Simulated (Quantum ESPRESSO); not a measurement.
**ZnSe (Stilleite): zone-centre phonons**

Which modes does ZnSe (Stilleite) have at the zone centre?

Calculated with Quantum ESPRESSO 7.5; DFT LDA, scalar-relativistic, plane waves, JTH PAW pseudopotentials.

**What experiment says.**

For ZnSe, zincblende (pure ZnSe, earlier work), “Phonon-based partition of (ZnSe-like) semiconductor mixed crystals on approach to their pressure-induced structural transition” (2020, arxiv:2008.07187) quotes earlier work: Raman mode (TO) about 207 cm⁻¹ [Literature Raman frequency quoted as a normalising parameter in the cross-section model].

### 1. The starting structure

It takes space group F-43m (No. 216, cubic). The conventional cell has a = 5.668 Å, b = 5.668 Å, c = 5.668 Å, α = 90.00°, β = 90.00°, γ = 90.00°. Nearest to Zn lie 4 Se at 2.45 Å. Nearest to Se lie 4 Zn at 2.45 Å. Farther neighbours and most contacts between anions are not listed.

Coordinates:

```
Zn Se
1.0
    -2.83380    0.00000    2.83380
     0.00000    2.83380    2.83380
    -2.83380    2.83380    0.00000
Zn Se
1 1
Cartesian
  0.0000 0.0000 0.0000
  -1.4169 1.4169 1.4169
```

### 2. A first look

Before anything dear is run, a loose run with smearing shows whether this is a metal and how far the cell is from rest.

The input, probe.in:

```
&control
   calculation = 'scf'
   prefix = 'x'
   outdir = './tmp'
   pseudo_dir = './pseudo'
   tprnfor = .true.
   tstress = .true.
   verbosity = 'high'
/
&system
   ibrav = 2
   celldm(1) = 10.71021178
   nat = 2
   ntyp = 2
   ecutwfc = 60.0
   ecutrho = 480.0
   occupations = 'smearing'
   smearing = 'gaussian'
   degauss = 0.01
/
&electrons
   conv_thr = 1.0d-07
   mixing_beta = 0.7
   electron_maxstep = 100
/
ATOMIC_SPECIES
 Zn     65.3800  Zn.upf
 Se     78.9710  Se.upf
ATOMIC_POSITIONS crystal
 Zn     0.000000000   0.000000000   0.000000000
 Se     0.250000000   0.250000000   0.250000000
K_POINTS automatic
 6 6 6 0 0 0
```

Command:

```
> OMP_NUM_THREADS=1 mpirun -n 4 pw.x -nk 4 -in probe.in > probe.out
```

The program printed:

```text
[banners, grids, parts of the stress and lines that vanish by symmetry left out]
Program PWSCF v.7.5
     file Zn.upf: wavefunction(s)  0S 0P 0P 3D 0D renormalized
     file Se.upf: wavefunction(s)  0S 4P 0P renormalized
[...]
kinetic-energy cutoff     =      60.0000  Ry
     charge density cutoff     =     480.0000  Ry
     scf convergence threshold =      1.0E-07
[...]
Exchange-correlation= SLA PW NOGX NOGC
                           (   1   4   0   0   0   0   0)
[...]
24 Sym. Ops. (no inversion) found
[...]
(     0          1          0      )
                  (     0          0          1      )
[...]
(  0.0000000  1.0000000  0.0000000 )
                  (  0.0000000  0.0000000  1.0000000 )
[...]
(     1          0         -1      )
                  (     0          0         -1      )
[...]
(  0.0000000  1.0000000  0.0000000 )
[...]
(    -1          0          1      )
                  (    -1          0          0      )
[...]
(  0.0000000  0.0000000  1.0000000 )
                  (  0.0000000 -1.0000000  0.0000000 )
[...]
number of k points=    16  Gaussian smearing, width (Ry)=  0.0100
[...]
End of self-consistent calculation
[...]
the Fermi energy is     6.2770 ev
!    total energy              =    -421.49802301 Ry
[...]
convergence has been achieved in   7 iterations
[...]
atom    1 type  1   force =     0.00000000    0.00000000    0.00000000
     atom    2 type  2   force =     0.00000000    0.00000000    0.00000000
[...]
Total force =     0.000000     Total SCF correction =     0.000000
[...]
total   stress  (Ry/bohr**3)                   (kbar)     P=      -24.25
[...]
XML data file, charge density, pseudopotentials, collected wavefunctions

   JOB DONE.
```

Run time: 5.3 s. Hardware: 4 MPI ranks of Arm Neoverse V1, shared host; 21 s of CPU time.

Numbers from this step:

- volume per atom: 22.76 Å³
- pressure: -2.425 GPa
- gap on the k-mesh: 1.032 eV

A gap of 1.0 eV opens on this mesh, so the crystal is taken as an insulator; the start stands at -2.4 GPa.

### 3. Relaxing the cell and atoms

The relaxation runs at a cutoff a fifth above that of the response, since stress converges more slowly with the basis than frequencies do. Forces and stress are brought to rest with tight thresholds.

The input, relax.in:

```
&control
   calculation = 'vc-relax'
   prefix = 'x'
   outdir = './tmp'
   pseudo_dir = './pseudo'
   tprnfor = .true.
   tstress = .true.
   forc_conv_thr = 2.0d-05
   etot_conv_thr = 1.0d-07
   nstep = 40
/
&system
   ibrav = 2
   celldm(1) = 10.71021178
   nat = 2
   ntyp = 2
   ecutwfc = 72
   ecutrho = 576.0
   occupations = 'fixed'
   nbnd = 11
/
&electrons
   conv_thr = 1.0d-11
   mixing_beta = 0.7
   electron_maxstep = 100
/
&ions
/
&cell
   press_conv_thr = 0.2
/
ATOMIC_SPECIES
 Zn     65.3800  Zn.upf
 Se     78.9710  Se.upf
ATOMIC_POSITIONS crystal
 Zn     0.000000000   0.000000000   0.000000000
 Se     0.250000000   0.250000000   0.250000000
K_POINTS automatic
 8 8 8 0 0 0
```

Command:

```
> OMP_NUM_THREADS=1 mpirun -n 4 pw.x -nk 4 -in relax.in > relax.out
```

The program printed:

```text
[banners, grids, parts of the stress and lines that vanish by symmetry left out]
[banner, memory and clock lines left out]
Program PWSCF v.7.5

[...]
kinetic-energy cutoff     =      72.0000  Ry
     charge density cutoff     =     576.0000  Ry
     scf convergence threshold =      1.0E-11
[...]
energy convergence thresh.=      1.0E-07
     force convergence thresh. =      2.0E-05
     press convergence thresh. =      2.0E-01
     Exchange-correlation= SLA PW NOGX NOGC
                           (   1   4   0   0   0   0   0)
[...]
24 Sym. Ops. (no inversion) found
[...]
number of k points=    29
[...]
End of self-consistent calculation
[...]
highest occupied, lowest unoccupied level (ev):     5.7479    6.7825
!    total energy              =    -421.49861714 Ry
[...]
convergence has been achieved in  11 iterations
[...]
atom    1 type  1   force =     0.00000000    0.00000000    0.00000000
     atom    2 type  2   force =    -0.00000000    0.00000000    0.00000000
     Total force =     0.000000     Total SCF correction =     0.000000
[...]
total   stress  (Ry/bohr**3)                   (kbar)     P=      -34.13
[...]
number of bfgs steps    =   0
[...]
CELL_PARAMETERS (alat= 10.71021178)
[...]
ATOMIC_POSITIONS (crystal)
Zn               0.0000000000        0.0000000000        0.0000000000
Se               0.2500000000        0.2500000000        0.2500000000
[...]
New effective cutoffs (rho, wfc):  582.17   72.84
[...]
End of self-consistent calculation
[...]
highest occupied, lowest unoccupied level (ev):     5.9768    7.0817
!    total energy              =    -421.49967107 Ry
[...]
convergence has been achieved in  30 iterations
[...]
atom    1 type  1   force =    -0.00000000   -0.00000000   -0.00000000
     atom    2 type  2   force =     0.00000000    0.00000000    0.00000000
     Total force =     0.000000     Total SCF correction =     0.000000
[...]
total   stress  (Ry/bohr**3)                   (kbar)     P=      -23.99
[...]
number of bfgs steps    =   1
[...]
CELL_PARAMETERS (alat= 10.71021178)
[...]
ATOMIC_POSITIONS (crystal)
Zn              -0.0000000000       -0.0000000000        0.0000000000
Se               0.2500000000        0.2500000000        0.2500000000
[...]
New effective cutoffs (rho, wfc):  592.50   74.13
[...]
End of self-consistent calculation
[...]
highest occupied, lowest unoccupied level (ev):     6.3315    7.5447
!    total energy              =    -421.50050704 Ry
[...]
convergence has been achieved in  31 iterations
[...]
atom    1 type  1   force =     0.00000000   -0.00000000   -0.00000000
     atom    2 type  2   force =    -0.00000000    0.00000000    0.00000000
     Total force =     0.000000     Total SCF correction =     0.000000
[...]
total   stress  (Ry/bohr**3)                   (kbar)     P=       -6.90
[...]
number of bfgs steps    =   2
[...]
CELL_PARAMETERS (alat= 10.71021178)
[...]
ATOMIC_POSITIONS (crystal)
[...]
New effective cutoffs (rho, wfc):  596.64   74.65
[...]
End of self-consistent calculation
[...]
highest occupied, lowest unoccupied level (ev):     6.4752    7.7320
!    total energy              =    -421.50057438 Ry
[...]
convergence has been achieved in  29 iterations
[...]
atom    1 type  1   force =    -0.00000000   -0.00000000    0.00000000
     atom    2 type  2   force =    -0.00000000   -0.00000000    0.00000000
     Total force =     0.000000     Total SCF correction =     0.000000
[...]
total   stress  (Ry/bohr**3)                   (kbar)     P=        0.47
[...]
number of bfgs steps    =   3
[...]
CELL_PARAMETERS (alat= 10.71021178)
[...]
ATOMIC_POSITIONS (crystal)
[...]
New effective cutoffs (rho, wfc):  596.38   74.61
[...]
End of self-consistent calculation
[...]
highest occupied, lowest unoccupied level (ev):     6.4660    7.7200
!    total energy              =    -421.50057470 Ry
[...]
convergence has been achieved in  32 iterations
[...]
atom    1 type  1   force =     0.00000000    0.00000000   -0.00000000
     atom    2 type  2   force =     0.00000000   -0.00000000    0.00000000
     Total force =     0.000000     Total SCF correction =     0.000000
[...]
total   stress  (Ry/bohr**3)                   (kbar)     P=        0.00
[...]
number of bfgs steps    =   4
[...]
small trust_radius: resetting bfgs history
[...]
CELL_PARAMETERS (alat= 10.71021178)
[...]
ATOMIC_POSITIONS (crystal)
[...]
New effective cutoffs (rho, wfc):  596.38   74.61
[...]
End of self-consistent calculation
[...]
highest occupied, lowest unoccupied level (ev):     6.4660    7.7200
!    total energy              =    -421.50057470 Ry
[...]
convergence has been achieved in  14 iterations
[...]
atom    1 type  1   force =    -0.00000000   -0.00000000    0.00000000
     atom    2 type  2   force =     0.00000000    0.00000000   -0.00000000
     Total force =     0.000000     Total SCF correction =     0.000000
[...]
total   stress  (Ry/bohr**3)                   (kbar)     P=        0.00
[...]
bfgs converged in   6 scf cycles and   5 bfgs steps
[...]
End of BFGS Geometry Optimization
     Final enthalpy           =    -421.5005747043 Ry
     File ./tmp/x.bfgs deleted, as requested
[...]
CELL_PARAMETERS (alat= 10.71021178)
[...]
ATOMIC_POSITIONS (crystal)
Zn              -0.0000000000       -0.0000000000        0.0000000000
Se               0.2500000000        0.2500000000        0.2500000000
[...]
Final scf calculation at the relaxed structure.
[...]
kinetic-energy cutoff     =      72.0000  Ry
     charge density cutoff     =     576.0000  Ry
     scf convergence threshold =      1.0E-13
[...]
press convergence thresh. =      2.0E-01
     Exchange-correlation= SLA PW NOGX NOGC
                           (   1   4   0   0   0   0   0)
[...]
24 Sym. Ops. (no inversion) found
[...]
number of k points=    29
[...]
c_bands:  1 eigenvalues not converged
     c_bands:  1 eigenvalues not converged
     c_bands:  4 eigenvalues not converged
     c_bands:  1 eigenvalues not converged
     c_bands:  1 eigenvalues not converged
[...]
End of self-consistent calculation
[...]
highest occupied, lowest unoccupied level (ev):     6.4660    7.7200
!    total energy              =    -421.50057321 Ry
[...]
convergence has been achieved in  17 iterations
[...]
atom    1 type  1   force =    -0.00000000   -0.00000000    0.00000000
     atom    2 type  2   force =     0.00000000    0.00000000   -0.00000000
     Total force =     0.000000     Total SCF correction =     0.000000
[...]
total   stress  (Ry/bohr**3)                   (kbar)     P=       -0.03
[...]
XML data file, charge density, pseudopotentials, collected wavefunctions
```

Elapsed: 2.5 min, on 4 MPI ranks; 10 min of CPU time.

The steps of the relaxation:

| step | energy less that of the first step (eV) | largest force (eV/Å) | pressure (GPa) | volume (Å³) |
| --- | --- | --- | --- | --- |
| 1 | 0.0000 | 0.0000 | -3.41 | 45.51 |
| 2 | -0.0143 | 0.0000 | -2.40 | 44.73 |
| 3 | -0.0257 | 0.0000 | -0.69 | 43.56 |
| 4 | -0.0266 | 0.0000 | 0.05 | 43.11 |
| 5 | -0.0266 | 0.0000 | 0.00 | 43.14 |
| 6 | -0.0266 | 0.0000 | 0.00 | 43.14 |
| 7 | -0.0266 | 0.0000 | 0.00 | 43.14 |

| conventional cell, symmetrised | before | after | change |
| --- | --- | --- | --- |
| a (Å) | 5.668 | 5.567 | -1.8 % |
| b (Å) | 5.668 | 5.567 | -1.8 % |
| c (Å) | 5.668 | 5.567 | -1.8 % |
| volume (Å³/atom) | 22.76 | 21.57 | -5.2 % |

The relaxed structure:

```cif
data_structure
_symmetry_space_group_name_H-M 'P 1'
_symmetry_Int_Tables_number 1
_cell_length_a 3.9366
_cell_length_b 3.9366
_cell_length_c 3.9366
_cell_angle_alpha 60.000
_cell_angle_beta 60.000
_cell_angle_gamma 60.000
_cell_volume 43.14
loop_
_atom_site_label
_atom_site_type_symbol
_atom_site_fract_x
_atom_site_fract_y
_atom_site_fract_z
_atom_site_occupancy
Zn1 Zn 0.00000 0.00000 0.00000 1
Se2 Se 0.25000 0.25000 0.25000 1
```

The last row of the table of steps is pw.x's closing run on a basis chosen anew for the final cell, so its energy can jump.

Numbers from this step:

```
volume per atom   : 21.57 Å³
pressure          : -0.003000 GPa
gap on the k-mesh : 1.254 eV
```

The volume changes by -5.2 % from the cell with which this run began.

### 4. Self-consistent run for the response

The response is built on this ground state, so it is converged far tighter than an energy would need. With a gap, occupations are fixed, which also allows the response to an electric field.

The input, scf.in:

```
&control
   calculation = 'scf'
   prefix = 'x'
   outdir = './tmp'
   pseudo_dir = './pseudo'
   tprnfor = .true.
   tstress = .true.
/
&system
   ibrav = 2
   celldm(1) = 10.5205311
   nat = 2
   ntyp = 2
   ecutwfc = 60.0
   ecutrho = 480.0
   occupations = 'fixed'
   nbnd = 11
/
&electrons
   conv_thr = 1.0d-12
   mixing_beta = 0.7
   electron_maxstep = 100
/
ATOMIC_SPECIES
 Zn     65.3800  Zn.upf
 Se     78.9710  Se.upf
ATOMIC_POSITIONS crystal
 Zn     0.000000000   0.000000000   0.000000000
 Se     0.250000000   0.250000000   0.250000000
K_POINTS automatic
 8 8 8 0 0 0
```

Command:

```
> OMP_NUM_THREADS=1 mpirun -n 4 pw.x -nk 4 -in scf.in > scf.out
```

The program printed:

```text
[banners, grids, parts of the stress and lines that vanish by symmetry left out]
[banner, memory and clock lines left out]
Program PWSCF v.7.5

[...]
kinetic-energy cutoff     =      60.0000  Ry
     charge density cutoff     =     480.0000  Ry
     scf convergence threshold =      1.0E-12
[...]
Exchange-correlation= SLA PW NOGX NOGC
                           (   1   4   0   0   0   0   0)
[...]
24 Sym. Ops. (no inversion) found
[...]
number of k points=    29
[...]
End of self-consistent calculation
[...]
highest occupied, lowest unoccupied level (ev):     6.4660    7.7200
!    total energy              =    -421.50043322 Ry
[...]
convergence has been achieved in  13 iterations
[...]
atom    1 type  1   force =     0.00000000    0.00000000    0.00000000
     atom    2 type  2   force =     0.00000000    0.00000000    0.00000000
     Total force =     0.000000     Total SCF correction =     0.000000
[...]
total   stress  (Ry/bohr**3)                   (kbar)     P=       -0.46
[...]
XML data file, charge density, pseudopotentials, collected wavefunctions
```

Wall time 10 s (4 MPI ranks); 41 s of CPU time.

Numbers from this step:

| Quantity | Value |
| --- | --- |
| pressure | -0.04600 GPa |

The cell stands at -0.046 GPa, close enough for phonons.

[end of part 1 of 4]

[Host names and launcher messages were left out of these logs when they were recorded.]

[Logs are printed without paths, hosts, clocks, repeated set-up lines and the standing remarks that a program may print on its own settings, such as how far it seeks lower states.]

[Hosts, paths, dates, database ids (printed as entryN), source tags and the programs' standing remarks are cut or masked in the printed files.]
